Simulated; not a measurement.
# YbI2 (P-3m1): a series of runs, part 2 of 2

The steps go on from the part before.

### Step 8. Single point, r2SCAN, collinear spin, ferromagnetic start, 47.60 Å³/atom (volume scaled by 1.06)

input.yaml

```yaml
crystal:
  lattice:
    - [4.5838714697, 0.0, 0.0]
    - [-2.2919357348, 3.9697491404, 0.0]
    - [0.0, 0.0, 7.8479925218]
  atoms:
    - { symbol: Yb, position: [0.0, 0.0, 0.0], spin: 1.0 }
    - { symbol: I, position: [0.6666666667, 0.3333333333, 0.230881] }
    - { symbol: I, position: [0.3333333333, 0.6666666667, 0.769119] }
hamiltonian:
  xc: r2scan
  pseudopotentials: { kind: paw }
magnetization:
  spin_polarized: true
kpoints:
  mp_grid: { grid: [7, 7, 4] }
scf:
  occupations: { method: fermi_dirac, width: 0.05 }
output:
  forces: true
  stress: true
  eigenvalues: true
```

Command:

```console
$ dft run input.yaml --threads 2 --pin off --max-ram 5632MiB --backend cpu --events-out ev --progress --plain --runs-dir out
```

It took 51 s on 2 threads of Intel Xeon at 2.70GHz, shared host; peak memory 0.97 GiB.

It converged, with:

* Free energy: -28867.0993 eV
* Pressure: -1.5 GPa
* Largest force: 0.284 eV/Å
* Band gap on the k mesh: 1.24 eV, indirect (least direct gap 1.27 eV)
* Net moment: 0.00 μB per cell
* Absolute moment: 0.00 μB per cell

Caveat: the magnetic or orbital state may not be the lowest; odd divisions of the mesh miss points on the zone boundary, where band edges often lie, so the gap on the mesh can be too wide; spin-orbit coupling is left out, which moves the levels of the heavy elements; without U or exact exchange the f levels are misplaced, which can shift volumes; the PAW data sets come from PBE, with cores solved anew for the run's functional, which leaves a small shift of forces and pressure; the starting moments weren't kept.

### Step 9. Equation of state, r2SCAN, collinear spin, ferromagnetic start

Potentials or basis: built-in PAW.

No new run: the results of the series are fitted here.

What came out:

| Quantity | Value |
| --- | --- |
| Equilibrium volume | 44.14 Å³/atom |
| Bulk modulus at fixed shape and positions | 23 GPa |
| Pressure derivative of the bulk modulus | 4.4 |

Energy against volume, from the lowest point:
```
volume (Å³/atom)  energy (meV/atom)
          42.214               6.51
          43.112               1.76
          44.010               0.00
          44.908               0.91
          45.807               4.22
          46.705               9.66
          47.603              17.03
```

Caveat: the magnetic or orbital state may not be the lowest; the cell was scaled at fixed shape and fractional positions, which overstates the stiffness of a crystal with free parameters, most of all of layers and chains; the PAW data sets were made with another functional, which shifts forces and pressure a little; spin-orbit coupling is left out, which moves the levels of the heavy elements; without U or exact exchange the f levels are misplaced, which can shift volumes. The state reached can hang on the start; a lower one may exist.

### Step 10. Phonons, PBE, collinear spin, ferromagnetic start

input.yaml

```yaml
crystal:
  lattice:
    - [4.4956981404, 0.0, 0.0]
    - [-2.2478490702, 3.8933887973, 0.0]
    - [0.0, 0.0, 7.697032]
  atoms:
    - { symbol: Yb, position: [0.0, 0.0, 0.0], spin: 1.0 }
    - { symbol: I, position: [0.6666666667, 0.3333333333, 0.230881] }
    - { symbol: I, position: [0.3333333333, 0.6666666667, 0.769119] }
hamiltonian:
  xc: pbe
  pseudopotentials: { kind: paw }
magnetization:
  spin_polarized: true
kpoints:
  mp_grid: { grid: [6, 6, 4] }
scf:
  occupations: { method: gaussian, width: 0.01 }
phonons:
  method: dfpt
  dielectric: true
  rigid_motions: translations
```

Potentials or basis: built-in PAW.

Command:

```console
$ dft run input.yaml --threads 2 --pin off --max-ram 5632MiB --backend cpu --events-out ev --progress --plain --runs-dir out
```

What it wrote:

```text
Warning: where an SCF of this run starts from atoms to list the orders of its open shells, Yb (site 0, from 0) starts with 0.44 μB on its 4f shell and 0.44 μB on its 5d shell, in the place of the 1.00 μB that the deck gives it: its open shells can hold no more by Hund's first rule. To start from spheres of the given moment, type scf.initial_density.shell_occupations: []
Warning: RAYON_NUM_THREADS=2 ignored (pool sized by the plan → 2); use --threads N
Engine: dft, x86_64-unknown-linux-gnu
Pseudopotentials: kind: paw
Pseudopotential: Yb, paw, valence charge 24, recommended cutoff 420 eV (normal), Yb.paw
Pseudopotential: I, paw, valence charge 17, recommended cutoff 420 eV (normal), I.paw
Functional definition: PBE
  parameter kappa = 0.804
  parameter beta = 0.06672455060314922
  exchange = pbe_x(kappa = kappa, mu = beta*pi^2/3)
  correlation = pbe_c(beta = beta)
Crystal: 3 atoms, lattice volume = 134.725 Å³
Basis set: ecut = 420 eV, 2623 PW (Γ), exchange–correlation on 64×64×108 points (8 copies of the dense FFT grid, shifted against one another)
Bands: 36, of which v1, the nominal top of the filled ones, is band 29 counted from 1 (28 counted from 0)
Symmetry: 12 space group operations
Space group: P-3m1 (ITA 164), of the structure as read, at distance tolerance 5.1e-5 Å
Magnetic group: BNS 164.85 (UNI 1315), of the structure as read, at distance tolerance 5.1e-5 Å
k-points: 24 of 144
Non-local potential: Yb, projectors of the file, l = 0: 3, l = 1: 2, l = 2: 2, l = 3: 3
Non-local potential: I, projectors of the file, l = 0: 2, l = 1: 2, l = 2: 2, l = 3: 2
PAW form: soft (Blöchl's): semilocal exchange-correlation on the pseudo side does not see the compensation charge
PAW one-centre angular grid: Yb, 590 points (default); XC on 64 Gauss nodes
PAW one-centre angular grid: I, 590 points (default); XC on 64 Gauss nodes
Initial density: superposition of atomic densities (chi_scale 0.1, normalization cell)
Starting moments: Σ|m| = 1 μB on 1 of 3 sites
Initial wavefunctions: pseudopotential atomic-orbital guess
Functional: x = pbe(κ = 0.804, μ = 0.2195149727645171), c = pbe(β = 0.06672455060314922)
SCF 1 converged in 13 iterations: F = -28825.393009 eV  dr2 = 6.40e-12
Bands: 35, of which v1, the nominal top of the filled ones, is band 29 counted from 1 (28 counted from 0)
k-points: 47 of 144 (irreducible under 2 space group operations, time reversal used)
Initial density: read from a saved state, or passed on in memory by an earlier SCF of this step, an earlier step, the calling program or the single point that the run made first
Stability of the state it starts from, as read at its close in the collinear treatment: not read negative (Ritz values of 1 − χ₀K, real part plus size of imaginary part, from 0.57 to 0.62, by its mixing steps under the symmetry group of the SCF that read it); its run was given moments
iter 1 solved again at ethr=9.93e-7 eV; its pass at ethr=3.10e-3 eV (dr2=5.76e-4 eV) is discarded
SCF iter   1: F=—  HF=-28825.393009 eV  |F-HF|=—  |Δ(HF+E_count)|=         —  Δρ=9.31e-7 (↑9.31e-7 ↓9.31e-7)  dr2=4.35e-9  dr2_m=0.00e0  M=0.000 μB ∫|m|=0.000 μB  β_m=0.30  ethr=9.93e-7  ⟨swp⟩=3.7  Hψ=12357  notcnv=0
eigensolver tolerance schedule: the retry pair's looser diagonalisation over-reported the residual by 132516.16 of it (diagonalisation noise at an unbounded share of the residual, at the tolerance the schedule requests for it); recorded, not acted on — ethr = c·dr2/N_el stays at c = 1.0e-1
preconditioner: auto → Resta (q_TF=auto, 2.371 Å⁻¹)  ε∞=8.2  [insulator: Δε(μ)=0.931 eV  Ē_g=6.512 eV  σ=0.010 eV  W_gap=1.00  n_scr=34 (ndim 8)  ℏωp=17.5 eV  f_vac=0.244  D(μ)=0.00/eV (n_scr^D=0)  ε∞_Penn≈8.2]
spin=Collinear: Resta preconditioning applied to the charge; magnetization (m = ρ↑ − ρ↓) channel mixes plain (no charge-response kernel on spin).
SCF iter   2: F=—  HF=-28825.393009 eV  |F-HF|=—  |Δ(HF+E_count)|=   4.37e-7  Δρ=9.56e-7 (↑9.56e-7 ↓9.56e-7)  dr2=3.95e-9  dr2_m=0.00e0  M=0.000 μB ∫|m|=0.000 μB  β_m=0.30  ethr=7.50e-12  ⟨swp⟩=4.7  Hψ=6143  notcnv=0
SCF iter   3: F=—  HF=-28825.393009 eV  |F-HF|=—  |Δ(HF+E_count)|=   1.62e-9  Δρ=3.74e-7 (↑3.74e-7 ↓3.74e-7)  dr2=6.34e-10  dr2_m=0.00e0  M=0.000 μB ∫|m|=0.000 μB  β_m=0.42  ethr=6.81e-12  ⟨swp⟩=2.0  Hψ=1974  notcnv=0
SCF iter   4: F=—  HF=-28825.393009 eV  |F-HF|=—  |Δ(HF+E_count)|=  1.60e-10  Δρ=1.73e-7 (↑1.73e-7 ↓1.73e-7)  dr2=1.37e-10  dr2_m=0.00e0  M=0.000 μB ∫|m|=0.000 μB  β_m=0.63  ethr=1.09e-12  ⟨swp⟩=2.0  Hψ=2489  notcnv=0
SCF iter   5: F=-28825.393009 eV  HF=-28825.393009 eV  |F-HF|=1.31e-10  |Δ(HF+E_count)|=  2.91e-11  Δρ=1.41e-7 (↑1.41e-7 ↓1.41e-7)  dr2=9.25e-11  dr2_m=0.00e0  M=0.000 μB ∫|m|=0.000 μB  ethr=1.00e-12  ⟨swp⟩=7.0  Hψ=9106  notcnv=0
SCF 2 converged in 5 iterations: F = -28825.393009 eV  dr2 = 9.25e-11
[... 42 lines left out ...]
  k-point 1 ↑: bands = ["-44.6549", "-39.1818", "-39.1818", "-39.1817", "-39.1817", "-39.1760", "-39.1760", "-39.1758", "-39.1758", "-39.1724", "-39.1723", "-17.2046", "-17.1651", "-17.1651", "-7.1710", "-6.7964", "1.8637", "3.2694", "3.2694", "3.6002", "3.9420", "3.9420", "6.9075", "6.9351", "6.9351", "6.9580", "7.0030", "7.0188", "7.0188", "8.4539", "9.1638", "9.1638", "9.4124", "9.8192", "10.7620"]
  k-point 2 ↑: bands = ["-44.6549", "-39.1818", "-39.1818", "-39.1817", "-39.1817", "-39.1760", "-39.1760", "-39.1758", "-39.1758", "-39.1724", "-39.1724", "-17.2046", "-17.1651", "-17.1651", "-7.1470", "-6.8246", "2.0725", "3.2610", "3.2827", "3.2827", "3.9231", "3.9231", "6.9066", "6.9353", "6.9353", "6.9580", "6.9957", "7.0173", "7.0173", "8.6135", "9.1490", "9.1490", "9.7107", "10.0974", "10.8555"]
  k-point 46 ↓: bands = ["-44.6543", "-39.1817", "-39.1816", "-39.1816", "-39.1815", "-39.1760", "-39.1759", "-39.1759", "-39.1757", "-39.1723", "-39.1722", "-17.2126", "-17.1891", "-17.1833", "-6.7995", "-6.7398", "1.8111", "2.3817", "2.8863", "3.0744", "3.1998", "3.4502", "6.9085", "6.9106", "6.9316", "6.9353", "6.9463", "6.9513", "6.9589", "8.6223", "9.5374", "10.1238", "10.4889", "11.0178", "11.2270"]
--- Phonons (Γ-DFPT): 4 representative perturbations + reference, on 47 of 144 k-points (Σ response iterations 14) ---
  k mesh reduced under 2 symmetry operations, with k and −k counted as one. Each operation leaves every solved perturbation unchanged. A smaller set is not considered because the run solves the response to a homogeneous field
  ASR residual: 3.225e-4 → 0.000e0 eV/Å²; symmetrization residual: 7.340e-5 eV/Å²
  ASR residual per site (eV/Å²): 2.10e-4 3.22e-4 3.22e-4
  Γ frequencies (cm⁻¹): 0.00 0.00 0.00 69.65 69.65 87.93 87.93 89.40 117.26
  ε∞ (high-frequency dielectric tensor):
        4.726894     0.000000     0.000000
        0.000000     4.726894     0.000000
        0.000000     0.000000     3.123253
  ε⁰ (static dielectric tensor: ions relaxed, cell fixed):
        7.716662    -0.000000    -0.000000
       -0.000000     7.716662     0.000000
       -0.000000     0.000000     3.491559
  ε⁰ − ε∞ (ionic part):
        2.989768    -0.000000    -0.000000
       -0.000000     2.989768     0.000000
       -0.000000     0.000000     0.368306
  softest optical mode at Γ: 69.65 cm⁻¹; the repairs (sum rule, projections) moved no ω² at Γ by more than (1.45 cm⁻¹)²
  Born effective charges Z* (e; rows j = field, columns β = displacement):
    site 0:
         2.55197   -0.00000    0.00000
         0.00000    2.55197    0.00000
         0.00000    0.00000    1.19441
    site 1:
        -1.27598    0.00000    0.00000
         0.00000   -1.27598   -0.00000
         0.00000   -0.00000   -0.59720
    site 2:
        -1.27598    0.00000    0.00000
         0.00000   -1.27598   -0.00000
         0.00000   -0.00000   -0.59720
  Z* charge neutrality: 2.116e-3 e pre-enforcement
  solved inside a basis spanned on kpoints, on 8×8×4 k-points, its susceptibility summed on 10×10×6: ε∞ is read to err by 1.3e-2, Z* by 2.6e-2 e (field_mesh: kpoints solves on kpoints); Z* is corrected for what the basis lacks
  optical modes at Γ without the LO–TO term, one row a degenerate level:
      ω (cm⁻¹)  modes    IR ((D/Å)²/amu)
         69.65      2             0.0000
         87.93      2             2.9205
         89.40      1             0.0000
        117.26      1             0.3199
  optical modes at Γ + LO–TO along q̂ = [1.0000, 0.0000, 0.0000]:
      ω (cm⁻¹)  modes    IR ((D/Å)²/amu)
         69.65      2             0.0000
         87.93      1             1.4602
         89.40      1             0.0000
        112.35      1             1.4602
        117.26      1             0.3199
  optical modes at Γ + LO–TO along q̂ = [0.0000, 1.0000, 0.0000]:
      ω (cm⁻¹)  modes    IR ((D/Å)²/amu)
         69.65      2             0.0000
         87.93      1             1.4602
         89.40      1             0.0000
        112.35      1             1.4602
        117.26      1             0.3199
  optical modes at Γ + LO–TO along q̂ = [0.0000, 0.0000, 1.0000]:
      ω (cm⁻¹)  modes    IR ((D/Å)²/amu)
         69.65      2             0.0000
         87.93      2             2.9205
         89.40      1             0.0000
        123.98      1             0.3199
```

It took 5.8 min on 2 threads of Intel Xeon at 2.70GHz, shared host; peak memory 1.9 GiB.

Results:

| Quantity | Value |
| --- | --- |
| Free energy | -28825.3930 eV |
| Band gap on the k mesh | 0.93 eV, indirect (least direct gap 0.96 eV) |
| Net moment | 0.00 μB per cell |
| Absolute moment | 0.00 μB per cell |
| Electronic dielectric tensor (diagonal) | 4.73, 4.73, 3.12 |
| Born charges (mean of the diagonal) | Yb +2.10; I -1.05 e |
| Highest phonon frequency at Γ, LO-TO splitting left out | 117 cm⁻¹ |
| Static dielectric tensor (diagonal) | 7.72, 7.72, 3.49 |

Phonon frequencies in cm⁻¹ (negative: imaginary):
```tsv
q point	frequencies
(0.000, 0.000, 0.000)	0 0 0 70 70 88 88 89 117
```

Electronic dielectric tensor:
```
4.73 0.00 0.00
0.00 4.73 0.00
0.00 0.00 3.12
```

Born effective charge tensors (e):
atom 1, Yb
```
2.55 0.00 0.00
0.00 2.55 0.00
0.00 0.00 1.19
```
atom 2, I
```
-1.28  0.00  0.00
 0.00 -1.28  0.00
 0.00  0.00 -0.60
```
atom 3, I
```
-1.28  0.00  0.00
 0.00 -1.28  0.00
 0.00  0.00 -0.60
```

Static dielectric tensor, electrons and zone-centre modes:
```
7.72 0.00 0.00
0.00 7.72 0.00
0.00 0.00 3.49
```

Caveat: spin-orbit coupling is left out, which moves the levels of the heavy elements; this functional lacks dispersion, which binds the layers, so the pressure and a relaxed spacing across them are unreliable; without U or exact exchange the f levels are misplaced, which can shift volumes. The state reached can hang on the start; a lower one may exist.
